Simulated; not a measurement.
# Calculated gradients around a point defect for Cu8SiSe6 with Sb replacing Se

Defect: Sb replacing Se, cell charge -1, 30 atoms; a cell of Cu8SiSe6 (space group Pmn2_1) built from a COD entry, with all atoms left at the host's positions.

```cif
data_structure
_symmetry_space_group_name_H-M 'P 1'
_symmetry_Int_Tables_number 1
_cell_length_a 7.2835
_cell_length_b 7.2185
_cell_length_c 10.2281
_cell_angle_alpha 90.000
_cell_angle_beta 90.000
_cell_angle_gamma 90.000
_cell_volume 537.75
loop_
_atom_site_label
_atom_site_type_symbol
_atom_site_fract_x
_atom_site_fract_y
_atom_site_fract_z
_atom_site_occupancy
Si1 Si 0.00000 0.25000 0.50000 1
Si2 Si 0.50000 0.75000 0.00000 1
Cu3 Cu 0.19000 0.12100 0.15000 1
Cu4 Cu 0.31000 0.87900 0.65000 1
Cu5 Cu 0.81000 0.12100 0.15000 1
Cu6 Cu 0.69000 0.87900 0.65000 1
Cu7 Cu 0.18900 0.11400 0.84000 1
Cu8 Cu 0.31100 0.88600 0.34000 1
Cu9 Cu 0.81100 0.11400 0.84000 1
Cu10 Cu 0.68900 0.88600 0.34000 1
Cu11 Cu 0.00000 0.75000 0.48000 1
Cu12 Cu 0.50000 0.25000 0.98000 1
Cu13 Cu 0.21800 0.53900 0.25000 1
Cu14 Cu 0.28200 0.46100 0.75000 1
Cu15 Cu 0.78200 0.53900 0.25000 1
Cu16 Cu 0.71800 0.46100 0.75000 1
Cu17 Cu 0.00000 0.63000 0.03900 1
Cu18 Cu 0.50000 0.37000 0.53900 1
Se19 Se 0.00000 0.49000 0.63000 1
Se20 Se 0.50000 0.51000 0.13000 1
Se21 Se 0.00000 0.78300 0.26000 1
Se22 Se 0.50000 0.21700 0.76000 1
Se23 Se 0.24400 0.74800 0.87800 1
Se24 Se 0.25600 0.25200 0.37800 1
Se25 Se 0.75600 0.74800 0.87800 1
Se26 Se 0.74400 0.25200 0.37800 1
Se27 Se 0.00000 0.01000 0.63000 1
Se28 Se 0.50000 0.99000 0.13000 1
Sb29 Sb 0.00000 0.27700 0.00000 1
Se30 Se 0.50000 0.72300 0.50000 1
```

Atom numbers follow the list; atoms alike are taken as one site, whose name carries the number of the first.

The defect sits at fractional position (0.0000, 0.2770, 0.0000).

The numbers come from a DFT calculation (PBE, plane waves and PAW, scalar-relativistic, 420 eV cutoff, Γ-centred 3×3×2 k-points, Fermi–Dirac smearing 0.01 eV, cell charge -1).

C_Q = eQV_zz/h, which is 24.18 MHz for Q = 1 b and V_zz = 10²¹ V/m²; η = (V_xx − V_yy)/V_zz.

Moments used: Q(121Sb) = -543.0 mb; Q(63Cu) = -220.0 mb. A dash for C_Q marks nuclei without such a moment.

The last gradient column comes from a run on the pure host: its own cell of 30 atoms at the same lattice, PBE, 4×4×3 k-points, atoms as given. Small differences can come from the two k-meshes. The host run has forces up to 1.5 eV/Å, so its positions are off equilibrium and its gradients hang on them.

(1) List the sites by distance from the defect with their parameters.

Results:

(1) The run is not spin-polarised.

```
site  atoms alike  distance (Å)  to the next image (Å)  V_zz (10²¹ V/m²)     η  C_Q (MHz)  V_zz (η) in the pure host
  Sb            1          0.00                   7.22              3.17  0.69      -41.6            Se -5.64 (0.49)
 Cu3            2          2.35                   6.20              3.56  0.96      -18.9                3.59 (0.71)
 Cu7            2          2.44                   6.24             -2.74  0.38       14.6               -2.01 (0.50)
Cu17            1          2.58                   4.69             -2.70  0.36       14.3               -1.16 (0.16)
Cu14            2          3.54                   5.97              4.11  0.29      -21.9                4.49 (0.37)
Cu13            2          3.55                   6.12              3.66  0.25      -19.4                4.49 (0.37)
Se23            2          4.03                   4.39             15.06  0.30          –               14.46 (0.37)
Se22            1          4.41                   4.41             -8.82  0.32          –               -9.21 (0.16)
Se21            1          4.45                   4.52             -8.41  0.80          –               -9.21 (0.16)
 Si2            1          4.99                   4.99             -0.65  0.03          –               -0.65 (0.01)
 Si1            1          5.12                   5.12             -0.63  0.01          –               -0.65 (0.01)
Cu18            1          6.00                   6.00             -0.86  0.03       4.58               -1.16 (0.16)
Se30            1          7.06                   7.06             -5.68  0.54          –               -5.64 (0.49)
```

The nearest sites are listed, then the nearest (where missing) and the farthest of each element, and those where the tensor moves most: 13 of 22 sites, with |V_zz| up to 14.90 on the others.

Against the pure host, among the host's own atoms, the gradient tensor moves most on Se21 at 4.45 Å, by 3.51 along its most changed direction (V_zz from -9.21 to -8.41); on Se30, the farthest listed (7.06 Å), it moves by 0.18.

The impurity has 5 Cu at 2.35–2.58 Å.

The defect repeats with the cell of 30 atoms, so it feels its images. Se23, Se22, Se21, Si2, Si1, Cu18 and Se30 lie about as near to a second image as to the first, so V_zz and η there (zeros too) aren't those beside a lone defect. The gap on the mesh is only 0.15 eV, so the electronic state itself may be unsound. A uniform background compensates the cell's charge. Semilocal functionals underestimate gradients at Cu(I) with two or three neighbours, in Cu₂O by a fifth to nearly a half. Without spin–orbit coupling (the program notes it for Sb) the gradients can shift by some per cent, and by up to a factor of two as the program warns. With a gap of 0.2 eV on this mesh, small gradients can still move by 0.1 × 10²¹ V/m² or more as the k-mesh gets denser. The neighbours have not yet relaxed around the defect (largest force 2.3 eV/Å), and relaxing can change the values around it severalfold. Where η is near 1 the sign of V_zz means little.

Cost: of two timed runs behind this (inputs of 30 atoms), the shorter needed 3.5 min of wall time and the longer 6.2 min, on 4 threads of Arm Neoverse N1. Launch command: `dft run input.yaml --threads 4 --pin off --max-ram 8192MiB --backend cpu --events-out ev --progress --plain --runs-dir out`. The machines were shared, and the program was a development build.
